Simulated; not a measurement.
## HgS under changes of volume

One of the cells (25.047 Å³/atom); the others are scaled copies at fixed shape and fractional positions:

```xyz
2
Lattice="0.0000 2.9259 2.9259 2.9259 0.0000 2.9259 2.9259 2.9259 0.0000" Properties=species:S:1:pos:R:3 pbc="T T T"
Hg    0.0000    0.0000    0.0000
S     4.3888    4.3888    4.3888
```

Measurements of this composition are mostly on another form, of space group No. 152.

| Quantity | Value |
| --- | --- |
| Program | unnamed code |
| Functional | PBE |
| Potentials or basis | built-in PAW |
| Cutoff | 420 eV (not typed: the program's choice for these potentials) |
| k mesh | 8 × 8 × 8 |
| Occupations | fermi-dirac, width 0.05 eV |
| Spin | no spin polarisation |

| volume (Å³/atom) | energy over the lowest point (meV/atom) | pressure (GPa) |
| --- | --- | --- |
| 23.544 | ? | ? |
| 24.045 | 58.21 | 7.4 |
| 24.546 | 37.70 | 5.7 |
| 25.047 | 22.12 | 4.3 |
| 25.548 | 10.93 | 2.9 |
| 26.049 | 3.71 | 1.7 |
| 26.550 | 0.00 | 0.7 |

Question: What does the run at 23.544 Å³/atom give?

Answer: Energy over the lowest point 84.22 meV/atom; pressure 9.3 GPa.

Worked out: A Birch-Murnaghan fit of order 3 (a polynomial in V^(-2/3)) to the other rows has its minimum at 26.89 Å³/atom, just outside them, with B0 = V·E''(V) = 50 GPa and B' = 4.9. It gives 84.23 meV/atom at 23.544 Å³/atom, against the run's 84.22, and -dE/dV = 9.3 GPa, against 9.3.

Energies are extrapolated to zero smearing.

Cost: 7 timed runs behind this (PBE single point; inputs of 2 atoms) took 1.4 to 2.7 s of wall time each (median 1.9 s), on one thread of Intel Xeon at 2.3 GHz. Launch command: `dft run input.yaml --threads 1 --pin off --max-ram 3584MiB --backend cpu --events-out ev --progress --plain --runs-dir out`. The hosts were shared with other jobs. The program was a development build.
